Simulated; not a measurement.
# CuCl2 (C2/m): one cell under locks on the spin (series 3)

Task: run CuCl2 (C2/m) at one cell with the spin set up in several ways. Cell and atoms stay fixed.

Computed with an electronic-structure code (DFT PBEsol+U (U_eff = 3 eV on Cu d), plane waves, PAW, unless a step's input says otherwise).

1 further run of the same task is left out (it didn't finish).

## (1) Starting point

Symmetry: C2/m, No. 12, monoclinic system. Conventional cell: a = 6.904 Å, b = 3.300 Å, c = 6.635 Å, α = 90.00°, β = 119.50°, γ = 90.00°. Around Cu (site symmetry 2/m) lie 4 Cl at 2.26 Å. Cl (site symmetry m) is surrounded by 2 Cu at 2.26 Å.

Coordinates:

```
CELL_PARAMETERS angstrom
6.90380 0.00000 0.00000
6.90380 3.29950 0.00000
-3.26775 0.00000 5.77461
ATOMIC_POSITIONS crystal
Cu 0.00000 0.00000 0.00000
Cl 0.72460 0.00000 0.22940
Cl 0.27540 0.00000 0.77060
Cu 0.00000 0.50000 0.00000
Cl 0.72460 0.50000 0.22940
Cl 0.27540 0.50000 0.77060
```

The runs: total moment locked, 2.20 μB per cell; total moment locked, 2.00 μB per cell; site moments held (series factor 1.05; the input gives the size); antiferromagnetic start, free; no spin polarisation.

An earlier series on this cell reached its lowest free state from «total moment held at first, then free, 1.00 μB per cell», perhaps among other starts.

## (2) Total moment locked, 2.20 μB per cell

Contents of input.yaml:

```yaml
crystal:
  lattice:
    - [6.90380088, 0.0, 0.0]
    - [6.90380088, 3.29950042, 0.0]
    - [-3.26775041, 0.0, 5.77461073]
  atoms:
    - { symbol: Cu, position: [0.0, 0.0, 0.0], spin: 1.1 }
    - { symbol: Cl, position: [0.7246, 0.0, 0.2294] }
    - { symbol: Cl, position: [0.2754, 0.0, 0.7706] }
    - { symbol: Cu, position: [0.0, 0.5, 0.0], spin: 1.1 }
    - { symbol: Cl, position: [0.7246, 0.5, 0.2294] }
    - { symbol: Cl, position: [0.2754, 0.5, 0.7706] }
basis:
  ecutwfc: 420
  ecutrho_ratio: 4
kpoints:
  mp_grid: { grid: [7, 7, 4] }
hamiltonian:
  xc: pbesol
  hubbard:
    sites:
      - { site: 0, l: d, u_eff: 3.0, starting_ns: [{ spin: up, occupation_matrix: s0up }, { spin: down, occupation_matrix: s0down }] }
      - { site: 3, l: d, u_eff: 3.0, starting_ns: [{ spin: up, occupation_matrix: s3up }, { spin: down, occupation_matrix: s3down }] }
    occupation_matrices:
      s0up:
        matrix:
          - [0.97, 0.0, 0.0, 0.0, 0.0]
          - [0.0, 0.97, 0.0, 0.0, 0.0]
          - [0.0, 0.0, 0.97, 0.0, 0.0]
          - [0.0, 0.0, 0.0, 0.97, 0.0]
          - [0.0, 0.0, 0.0, 0.0, 0.97]
      s0down:
        matrix:
          - [0.97, 0.0, 0.0, 0.0, 0.0]
          - [0.0, 0.97, 0.0, 0.0, 0.0]
          - [0.0, 0.0, 0.27464, 0.0, 0.42079]
          - [0.0, 0.0, 0.0, 0.97, 0.0]
          - [0.0, 0.0, 0.42079, 0.0, 0.71536]
      s3up:
        matrix:
          - [0.97, 0.0, 0.0, 0.0, 0.0]
          - [0.0, 0.97, 0.0, 0.0, 0.0]
          - [0.0, 0.0, 0.97, 0.0, 0.0]
          - [0.0, 0.0, 0.0, 0.97, 0.0]
          - [0.0, 0.0, 0.0, 0.0, 0.97]
      s3down:
        matrix:
          - [0.97, 0.0, 0.0, 0.0, 0.0]
          - [0.0, 0.97, 0.0, 0.0, 0.0]
          - [0.0, 0.0, 0.27464, 0.0, 0.42079]
          - [0.0, 0.0, 0.0, 0.97, 0.0]
          - [0.0, 0.0, 0.42079, 0.0, 0.71536]
    ns_hold: { iters: 8 }
scf:
  occupations: { method: gaussian, width: 0.05 }
  lower_state_search: "off"
  max_iter: 150
output:
  forces: true
  stress: true
  eigenvalues: true
  populations: true
  hubbard: { sites: [{ site: 0, l: d }, { site: 3, l: d }] }
magnetization:
  spin_polarized: true
  initial_magnetization: 2.2
  spin_locking: { lock_magnetization: hard }
```

The typed matrices put 0.97 on the chosen orbitals and 0.02 on the others, and are held for 8 cycles. The lock stays on to the end, so the result is a constrained state.

Command:

```console
$ dft run input.yaml --threads 4 --pin off --max-ram 6144MiB --backend cpu --events-out ev --progress --plain --runs-dir out
```

Log, cut to the lines that bear on the results:

```text
Warning: output.stress: scf.convergence.dr2_threshold = 1e-7 eV (the SCF's general default) is looser than the 6e-10 eV advised for a printed stress (1e-10 eV for each atom of the cell: 6). What an SCF threshold leaves in a stress goes as its square root, and in the free energy as the [...]
Warning: RAYON_NUM_THREADS=4 ignored (pool sized by the plan → 4); use --threads N
[...]
Cu: projections on atomic orbitals take those of the free atom [Ne] 3s2 3p6 3d10 4s1, of charge +0.00 (hamiltonian.pseudopotentials.projection_atoms); the dataset's partial waves leave at most 2.0e-6 of an orbital's norm unspanned inside its sphere
Cl: projections on atomic orbitals take those of the free atom [Ne] 3s2 3p5, of charge +0.00 (hamiltonian.pseudopotentials.projection_atoms); the dataset's partial waves leave at most 2.1e-7 of an orbital's norm unspanned inside its sphere
[...]
  specified occupation → Cu0 d_3D up: matrix, ‖Δ‖_F = 0.0579, Tr Δ = -0.1290, displaced = 0.0645, d_λ = 0.0579; orbital distance = 0.0000
  specified occupation → Cu0 d_3D dn: matrix, ‖Δ‖_F = 0.5351, Tr Δ = -0.6229, displaced = 0.3115, d_λ = 0.5351; orbital distance = 0.0007
  Cu3 d_3D: site group C2h (2/m)
  Cu3 d_3D up     Tr n = 4.9790  λ = 0.992 0.994 0.997 0.998 0.998  [5× z2 0.20 Ag(0.60)]
  Cu3 d_3D dn     Tr n = 4.5229  λ = 0.553 0.984 0.994 0.996 0.996  [yz 0.73 Bg(1.00) | x2-y2 0.59 Ag(1.00) | 3× z2 0.33 Ag(0.67)]
  specified occupation → Cu3 d_3D up: matrix, ‖Δ‖_F = 0.0579, Tr Δ = -0.1290, displaced = 0.0645, d_λ = 0.0579; orbital distance = 0.0000
  specified occupation → Cu3 d_3D dn: matrix, ‖Δ‖_F = 0.5351, Tr Δ = -0.6229, displaced = 0.3115, d_λ = 0.5351; orbital distance = 0.0007
  Tr n, λ and their labels are of the run-group-symmetrised matrices; stabiliser: 8 of 16 elements of G0×{1,Θ} (closed), max defect 3.9e-15 at τ = 7.2e-4
```

It took 27 s on 4 threads of Intel Xeon Platinum 8259CL at 2.50GHz (Skylake/Cascade Lake), shared host; peak memory 0.93 GiB.

Result: partly filled bands, pressure 0.5 GPa, moments in spheres Cu 0.52; Cl 0.21 μB, largest force component 0.11 eV/Å, 8 symmetry operations imposed.

The shells' filling, with natural orbitals sorted by occupation:

| shell | channel | electrons | over 0.8 | 0.2 to 0.8 | under 0.2 |
| --- | --- | --- | --- | --- | --- |
| Cu 3d (atom 1) | up | 4.98 | 5 | 0 | 0 |
| Cu 3d (atom 1) | down | 4.52 | 4 | 1 | 0 |

## (3) Total moment locked, 2.00 μB per cell

input.yaml: that of step 2 with these lines changed.

```diff
@@ -6,6 +6,6 @@
   atoms:
-    - { symbol: Cu, position: [0.0, 0.0, 0.0], spin: 1.1 }
+    - { symbol: Cu, position: [0.0, 0.0, 0.0], spin: 1.0 }
     - { symbol: Cl, position: [0.7246, 0.0, 0.2294] }
     - { symbol: Cl, position: [0.2754, 0.0, 0.7706] }
-    - { symbol: Cu, position: [0.0, 0.5, 0.0], spin: 1.1 }
+    - { symbol: Cu, position: [0.0, 0.5, 0.0], spin: 1.0 }
     - { symbol: Cl, position: [0.7246, 0.5, 0.2294] }
@@ -65,3 +65,3 @@
   spin_polarized: true
-  initial_magnetization: 2.2
+  initial_magnetization: 2.0
   spin_locking: { lock_magnetization: hard }
```

The typed matrices put 0.97 on the chosen orbitals and 0.02 on the others, and are held for 8 cycles. The lock stays on to the end, so the result is a constrained state.

Command:

```console
$ dft run input.yaml --threads 4 --pin off --max-ram 6144MiB --backend cpu --events-out ev --progress --plain --runs-dir out
```

Log, cut to the lines that bear on the results:

```text
Warning: output.stress: scf.convergence.dr2_threshold = 1e-7 eV (the SCF's general default) is looser than the 6e-10 eV advised for a printed stress (1e-10 eV for each atom of the cell: 6). What an SCF threshold leaves in a stress goes as its square root, and in the free energy as the [...]
Warning: RAYON_NUM_THREADS=4 ignored (pool sized by the plan → 4); use --threads N
[...]
  Cu3 d_3D: site group C2h (2/m)
  Cu3 d_3D up     Tr n = 4.9786  λ = 0.992 0.994 0.996 0.998 0.998  [5× z2 0.20 Ag(0.60)]
  Cu3 d_3D dn     Tr n = 4.5324  λ = 0.550 0.991 0.996 0.998 0.998  [yz 0.73 Bg(1.00) | xz 0.53 Ag(1.00) | 3× z2 0.33 Ag(0.67)]
  specified occupation → Cu3 d_3D up: matrix, ‖Δ‖_F = 0.0577, Tr Δ = -0.1286, displaced = 0.0643, d_λ = 0.0577; orbital distance = 0.0000
  specified occupation → Cu3 d_3D dn: matrix, ‖Δ‖_F = 0.5323, Tr Δ = -0.6324, displaced = 0.3162, d_λ = 0.5323; orbital distance = 0.0004
  Tr n, λ and their labels are of the run-group-symmetrised matrices; stabiliser: 8 of 16 elements of G0×{1,Θ} (closed), max defect 3.9e-15 at τ = 5.6e-4
```

Wall time 27 s (4 threads of Intel Xeon Platinum 8259CL at 2.50GHz (Skylake/Cascade Lake), shared host); peak memory 0.92 GiB.

It ends with a gap on the mesh of 0.28 eV, pressure 0.2 GPa, moments in spheres Cu 0.50; Cl 0.19 μB, largest force component 0.04 eV/Å, 8 symmetry operations imposed.

How the shells are filled (orbitals counted by the eigenvalues of the occupation matrices):

| shell | channel | electrons | over 0.8 | 0.2 to 0.8 | under 0.2 |
| --- | --- | --- | --- | --- | --- |
| Cu 3d (atom 1) | up | 4.98 | 5 | 0 | 0 |
| Cu 3d (atom 1) | down | 4.53 | 4 | 1 | 0 |

## (4) Site moments held (series factor 1.05; the input gives the size)

input.yaml: that of step 3 with these lines changed.

```diff
@@ -6,6 +6,6 @@
   atoms:
-    - { symbol: Cu, position: [0.0, 0.0, 0.0], spin: 1.0 }
+    - { symbol: Cu, position: [0.0, 0.0, 0.0], spin: 0.52 }
     - { symbol: Cl, position: [0.7246, 0.0, 0.2294] }
     - { symbol: Cl, position: [0.2754, 0.0, 0.7706] }
-    - { symbol: Cu, position: [0.0, 0.5, 0.0], spin: 1.0 }
+    - { symbol: Cu, position: [0.0, 0.5, 0.0], spin: 0.52 }
     - { symbol: Cl, position: [0.7246, 0.5, 0.2294] }
@@ -65,3 +65,2 @@
   spin_polarized: true
-  initial_magnetization: 2.0
-  spin_locking: { lock_magnetization: hard }
+  spin_locking: { lock_spins: true }
```

The typed matrices put 0.97 on the chosen orbitals and 0.02 on the others, and are held for 8 cycles. The lock stays on to the end, so the result is a constrained state.

Command:

```console
$ dft run input.yaml --threads 4 --pin off --max-ram 6144MiB --backend cpu --events-out ev --progress --plain --runs-dir out
```

Log, cut to the lines that bear on the results:

```text
Warning: output.stress: scf.convergence.dr2_threshold = 1e-7 eV (the SCF's general default) is looser than the 6e-10 eV advised for a printed stress (1e-10 eV for each atom of the cell: 6). What an SCF threshold leaves in a stress goes as its square root, and in the free energy as the [...]
Warning: output.stress: the lock of the moments that magnetization.spin_locking holds to the close lets an SCF meet its threshold on dr2 anywhere within the lock's freeze window, and the stress can move with the moments there: no threshold on dr2 bounds that. The window is the square root [...]
Warning: RAYON_NUM_THREADS=4 ignored (pool sized by the plan → 4); use --threads N
[...]
  specified occupation → Cu0 d_3D dn: matrix, ‖Δ‖_F = 0.5196, Tr Δ = -0.6194, displaced = 0.3097, d_λ = 0.5196; orbital distance = 0.0004
  Cu3 d_3D: site group C2h (2/m)
  Cu3 d_3D up     Tr n = 4.9790  λ = 0.992 0.995 0.997 0.998 0.998  [5× z2 0.20 Ag(0.60)]
  Cu3 d_3D dn     Tr n = 4.5194  λ = 0.537 0.991 0.996 0.998 0.998  [yz 0.73 Bg(1.00) | xz 0.52 Ag(1.00) | 3× z2 0.33 Ag(0.67)]
  specified occupation → Cu3 d_3D up: matrix, ‖Δ‖_F = 0.0579, Tr Δ = -0.1290, displaced = 0.0645, d_λ = 0.0579; orbital distance = 0.0000
  specified occupation → Cu3 d_3D dn: matrix, ‖Δ‖_F = 0.5196, Tr Δ = -0.6194, displaced = 0.3097, d_λ = 0.5196; orbital distance = 0.0004
  Tr n, λ and their labels are of the run-group-symmetrised matrices; stabiliser: 8 of 16 elements of G0×{1,Θ} (closed), max defect 4.0e-15 at τ = 7.8e-4
```

Run time: 35 s. Hardware: 4 threads of Intel Xeon Platinum 8259CL at 2.50GHz (Skylake/Cascade Lake), shared host; peak memory 0.92 GiB.

End state: a gap on the mesh of 0.39 eV, pressure 0.2 GPa, moments in spheres Cu 0.52; Cl 0.18 μB, largest force component 0.04 eV/Å, 8 symmetry operations imposed.

How the shells are filled (orbitals counted by the eigenvalues of the occupation matrices):

| shell | channel | electrons | over 0.8 | 0.2 to 0.8 | under 0.2 |
| --- | --- | --- | --- | --- | --- |
| Cu 3d (atom 1) | up | 4.98 | 5 | 0 | 0 |
| Cu 3d (atom 1) | down | 4.52 | 4 | 1 | 0 |

[end of part 1 of 3]
